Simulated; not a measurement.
A (101) slab of HfS (P-6m2 (No. 187)), 10 planes, outer planes Hf (top) and S (bottom), with 10 atoms (Hf5S5) in a surface cell of A = 15.046 Å², as cut from the bulk:

```yaml
crystal:
  lattice:
    - [3.35843, 0.00000, 0.00000]
    - [-1.67921, 4.47999, 0.00000]
    - [0.00000, 0.00000, 25.69231]
  atoms:
    - { symbol: S, position: [0.28512, 0.57025, 0.29192] }
    - { symbol: Hf, position: [0.71074, 0.42148, 0.36367] }
    - { symbol: S, position: [0.99586, 0.99173, 0.37802] }
    - { symbol: Hf, position: [0.42148, 0.84296, 0.44977] }
    - { symbol: S, position: [0.70661, 0.41321, 0.46412] }
    - { symbol: Hf, position: [0.13222, 0.26445, 0.53588] }
    - { symbol: S, position: [0.41735, 0.83469, 0.55023] }
    - { symbol: Hf, position: [0.84296, 0.68593, 0.62198] }
    - { symbol: S, position: [0.12809, 0.25618, 0.63633] }
    - { symbol: Hf, position: [0.55371, 0.10741, 0.70808] }
```

Method: DFT PBEsol, scalar-relativistic, plane waves, PAW. Settings: cutoff 420 eV, Γ-centred mesh 11×8×1 on the computed 10-atom cell, Gaussian smearing of 0.10 eV; no spin polarisation. The cell repeats along c with a dipole correction in the vacuum.

Against the same 10 atoms in the bulk, the slab as cut lies 5.881 eV higher and the relaxed slab 5.193 eV higher.

**Question.** Work out the surface energy before and after relaxation.

**Answer.** The slab has two faces, so γ = (E_slab − N·E_bulk)/(2A), the mean of both. As cut: 5.881/(2 × 15.046) = 0.1954 eV/Å², and 1 eV/Å² = 16.02 J/m², so γ = 3.13 J/m². Relaxed: 5.193/(2 × 15.046) = 0.1726 eV/Å² = 2.76 J/m². Relaxation recovers 12 % of the cost of cutting.

**Question.** What is the ideal work of this cut, per area?

**Answer.** Griffith's ideal work is 2γ: 6.26 J/m² if the new faces stay rigid, 5.53 J/m² if they relax. Other cuts parallel to this plane can cost less. One thickness was run, 10 planes, so γ can still shift with it.

Wall time of the runs, where recorded: PBEsol cell relaxation (2 atoms), 46 s on one thread of Arm Neoverse V1; PBEsol single point (2 runs, 2 to 10 atoms), 39 s to 4 min each on one thread of virtual AMD Turin (Zen 5); PBEsol relaxation (10 atoms), 20 min on one thread of virtual AMD Turin (Zen 5). Launch command of the longest: `dft run input.yaml --threads 1 --pin off --max-ram 2560MiB --backend cpu --events-out ev --progress --plain --runs-dir out`. Each time covers all that its run computed. The hosts were shared, so the times are rough. The program was a development build.
